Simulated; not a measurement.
This is a relaxation of cell and atoms with the program on SiO₂ (Ima2) from a database structure; the level of theory is r2SCAN. The starting cell comes from a relaxation with PBE.

```yaml
crystal:
  lattice:
    - [-4.9550797595, 4.3165705878, 2.5804174476]
    - [4.9550797595, -4.3165705878, 2.5804174476]
    - [4.9550797595, 4.3165705878, -2.5804174476]
  atoms:
    - { symbol: Si, position: [0.8500623308, 0.5923695493, 0.4417389711] }
    - { symbol: Si, position: [0.1506305782, 0.4083233597, 0.5582610289] }
    - { symbol: Si, position: [0.8500623308, 0.9083233597, 0.7576927815] }
    - { symbol: Si, position: [0.1506305782, 0.0923695493, 0.2423072185] }
    - { symbol: O, position: [0.9267103551, 0.7697984321, 0.2731962784] }
    - { symbol: O, position: [0.0592151693, 0.0592151693, 0.0] }
    - { symbol: O, position: [0.4966021538, 0.2697984321, 0.343088077] }
    - { symbol: O, position: [0.4966021538, 0.6535140767, 0.7268037216] }
    - { symbol: O, position: [0.1217818617, 0.2721983928, 0.3495834689] }
    - { symbol: O, position: [0.922614924, 0.7721983928, 0.6504165311] }
    - { symbol: O, position: [0.0592151693, 0.5592151693, 0.5] }
    - { symbol: O, position: [0.9267103551, 0.1535140767, 0.656911923] }
kpoints:
  mp_grid: { grid: [6, 6, 6] }
hamiltonian:
  xc: r2scan
scf:
  occupations: { method: fermi_dirac, width: 0.02 }
relax:
  f_tol: 0.005
  cell: {}
```

The trajectory has 6 recorded frames, each with fractional positions and then forces in eV/Å along x, y and z. Some frames, the last among them, repeat a geometry solved again on a basis re-selected at its cell; pressure is positive in compression.

Step 1: energy 0.0 meV/atom from step 1, largest force component 0.311 eV/Å, pressure -3.48 GPa; a = 7.060 Å, b = 7.060 Å, c = 7.060 Å, α = 90.85°, β = 104.62°, γ = 137.12°
```
Si 0.8501 0.5924 0.4417    -0.032   0.024   0.008
Si 0.1506 0.4083 0.5583     0.032  -0.024   0.008
Si 0.8501 0.9083 0.7577     0.032   0.024   0.008
Si 0.1506 0.0924 0.2423    -0.032  -0.024   0.008
O  0.9267 0.7698 0.2732     0.236   0.171   0.114
O  0.0592 0.0592 0.0000     0.000   0.000  -0.180
O  0.4966 0.2698 0.3431     0.236  -0.171   0.114
O  0.4966 0.6535 0.7268    -0.236  -0.171   0.114
O  0.1218 0.2722 0.3496     0.000   0.311  -0.063
O  0.9226 0.7722 0.6504     0.000  -0.311  -0.063
O  0.0592 0.5592 0.5000     0.000   0.000  -0.180
O  0.9267 0.1535 0.6569    -0.236   0.171   0.114
```

Step 2: energy -3.8 meV/atom from step 1, largest force component 0.200 eV/Å, pressure -1.88 GPa; a = 7.032 Å, b = 7.032 Å, c = 7.032 Å, α = 90.82°, β = 104.63°, γ = 137.15°
```
Si 0.8501 0.5924 0.4418    -0.044   0.031   0.008
Si 0.1506 0.4083 0.5582     0.044  -0.031   0.008
Si 0.8501 0.9083 0.7577     0.044   0.031   0.008
Si 0.1506 0.0924 0.2423    -0.044  -0.031   0.008
O  0.9264 0.7697 0.2731     0.152   0.089   0.058
O  0.0595 0.0595 0.0000     0.000   0.000  -0.096
O  0.4965 0.2697 0.3433     0.152  -0.089   0.058
O  0.4965 0.6532 0.7269    -0.152  -0.089   0.058
O  0.1220 0.2724 0.3496     0.000   0.200  -0.036
O  0.9228 0.7724 0.6504     0.000  -0.200  -0.036
O  0.0595 0.5595 0.5000     0.000   0.000  -0.096
O  0.9264 0.1532 0.6567    -0.152   0.089   0.058
```

Task: How does the relaxation go on, and where does it end?

Result:
Step 3: energy -5.4 meV/atom from step 1, largest force component 0.048 eV/Å, pressure +0.09 GPa; a = 7.000 Å, b = 7.000 Å, c = 7.000 Å, α = 90.79°, β = 104.64°, γ = 137.18°
```
Si 0.8502 0.5924 0.4419    -0.043   0.032   0.006
Si 0.1506 0.4083 0.5581     0.043  -0.032   0.006
Si 0.8502 0.9083 0.7577     0.043   0.032   0.006
Si 0.1506 0.0924 0.2423    -0.043  -0.032   0.006
O  0.9259 0.7696 0.2731     0.034  -0.013  -0.008
O  0.0598 0.0598 0.0000     0.000   0.000   0.006
O  0.4964 0.2696 0.3437     0.034   0.013  -0.008
O  0.4964 0.6527 0.7269    -0.034   0.013  -0.008
O  0.1225 0.2726 0.3499     0.000   0.048  -0.002
O  0.9227 0.7726 0.6501     0.000  -0.048  -0.002
O  0.0598 0.5598 0.5000     0.000   0.000   0.006
O  0.9259 0.1527 0.6563    -0.034  -0.013  -0.008
```

Step 4: energy -5.5 meV/atom from step 1, largest force component 0.027 eV/Å, pressure +0.05 GPa; a = 6.996 Å, b = 6.996 Å, c = 6.996 Å, α = 90.80°, β = 104.61°, γ = 137.21°
```
Si 0.8502 0.5921 0.4415     0.027  -0.027  -0.004
Si 0.1506 0.4087 0.5585    -0.027   0.027  -0.004
Si 0.8502 0.9087 0.7580    -0.027  -0.027  -0.004
Si 0.1506 0.0921 0.2420     0.027   0.027  -0.004
O  0.9239 0.7683 0.2720     0.006  -0.004  -0.001
O  0.0614 0.0614 0.0000     0.000   0.000   0.011
O  0.4963 0.2683 0.3444     0.006   0.004  -0.001
O  0.4963 0.6519 0.7280    -0.006   0.004  -0.001
O  0.1238 0.2730 0.3508     0.000   0.016   0.000
O  0.9222 0.7730 0.6492     0.000  -0.016   0.000
O  0.0614 0.5614 0.5000     0.000   0.000   0.011
O  0.9239 0.1519 0.6556    -0.006  -0.004  -0.001
```

Step 5: energy -5.5 meV/atom from step 1, largest force component 0.004 eV/Å, pressure 0.00 GPa; a = 6.997 Å, b = 6.997 Å, c = 6.997 Å, α = 90.68°, β = 104.73°, γ = 137.22°
```
Si 0.8502 0.5924 0.4418    -0.001   0.004   0.001
Si 0.1506 0.4084 0.5582     0.001  -0.004   0.001
Si 0.8502 0.9084 0.7578     0.001   0.004   0.001
Si 0.1506 0.0924 0.2422    -0.001  -0.004   0.001
O  0.9229 0.7684 0.2720    -0.002   0.000  -0.002
O  0.0619 0.0619 0.0000     0.000   0.000   0.001
O  0.4963 0.2684 0.3455    -0.002   0.000  -0.002
O  0.4963 0.6509 0.7280     0.002   0.000  -0.002
O  0.1241 0.2735 0.3506     0.000  -0.003   0.000
O  0.9229 0.7735 0.6494     0.000   0.003   0.000
O  0.0619 0.5619 0.5000     0.000   0.000   0.001
O  0.9229 0.1509 0.6545     0.002   0.000  -0.002
```

Step 6: energy -5.4 meV/atom from step 1, largest force component 0.004 eV/Å, pressure +0.01 GPa; a = 6.997 Å, b = 6.997 Å, c = 6.997 Å, α = 90.68°, β = 104.73°, γ = 137.22°
```
Si 0.8502 0.5924 0.4418    -0.001   0.004   0.001
Si 0.1506 0.4084 0.5582     0.001  -0.004   0.001
Si 0.8502 0.9084 0.7578     0.001   0.004   0.001
Si 0.1506 0.0924 0.2422    -0.001  -0.004   0.001
O  0.9229 0.7684 0.2720    -0.002   0.000  -0.002
O  0.0619 0.0619 0.0000     0.000   0.000   0.001
O  0.4963 0.2684 0.3455    -0.002   0.000  -0.002
O  0.4963 0.6509 0.7280     0.002   0.000  -0.002
O  0.1241 0.2735 0.3506     0.000  -0.003   0.000
O  0.9229 0.7735 0.6494     0.000   0.003   0.000
O  0.0619 0.5619 0.5000     0.000   0.000   0.001
O  0.9229 0.1509 0.6545     0.002   0.000  -0.002
```

In 5 steps the volume changed by -2.8 %; between the first SCF and the last, each on a basis chosen for its cell, the energy fell by 5.4 meV an atom. At the end: it is orthorhombic, Ima2 (No. 46); a = 9.837 Å, b = 8.546 Å, c = 5.104 Å in the conventional setting, 17.88 Å³ an atom. Around Si lie 4 O at 1.60–1.62 Å; around O lie 2 Si at 1.61–1.62 Å; around O lie 2 Si at 1.60 Å; around O lie 2 Si at 1.62 Å.

Wall time 12 s on 1 × NVIDIA H100 80GB HBM3 with 2 threads of AMD EPYC 7R13 Processor (Zen 3), on a shared host, load about 1.3 per core; peak host memory 1.4 GiB.

No spin polarisation and no zero-point or thermal motion.
